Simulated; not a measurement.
Space group Cmc2_1 (No. 36). a = 7.826 Å, b = 4.624 Å, c = 4.134 Å, α = 90.00°, β = 90.00°, γ = 90.00°
| atom | site | symmetry | x | y | z |
| --- | --- | --- | --- | --- | --- |
| B | 8b | 1 | 0.8349 | 0.1588 | 0.4323 |
| O | 4a | m.. | 0.5000 | 0.7448 | 0.5000 |
| O | 8b | 1 | 0.2094 | 0.8697 | 0.5814 |

Equation of state of this B$_{2}$O$_{3}$ structure (not necessarily the ground state), with shape and atoms relaxed at each volume where symmetry leaves them free. These are results of DFT PBEsol, scalar-relativistic, plane waves, PAW, not measurements.

Cutoff 420 eV; k points 6×6×6 on the computed 10-atom cell (Γ-centred); Gaussian smearing, width 0.02 eV; no spin polarisation.

```
V (Å³/atom) E − E(largest V) (meV/atom) P (GPa) gap on mesh (eV)
      6.583                        26.24    23.60              8.62
      6.808                        -1.77    16.57              8.77
      7.032                       -20.59    10.45              8.91
      7.257                       -31.31     4.99              8.73
      7.481                       -34.79     0.01              8.44
      7.705                       -31.50    -4.63              8.16
      7.930                       -21.97    -9.01              7.87
      8.229                         0.00   -14.50              7.49
```

Problem. Fit a third-order Birch–Murnaghan equation to E(V).

Solution. V0 = 7.48 Å³/atom, B0 = 163 GPa, B0' = 1.9.

Cost: 8 runs of about 15 core-minutes in all, on Intel Xeon Platinum 8259CL (Skylake/Cascade Lake) (shared hosts).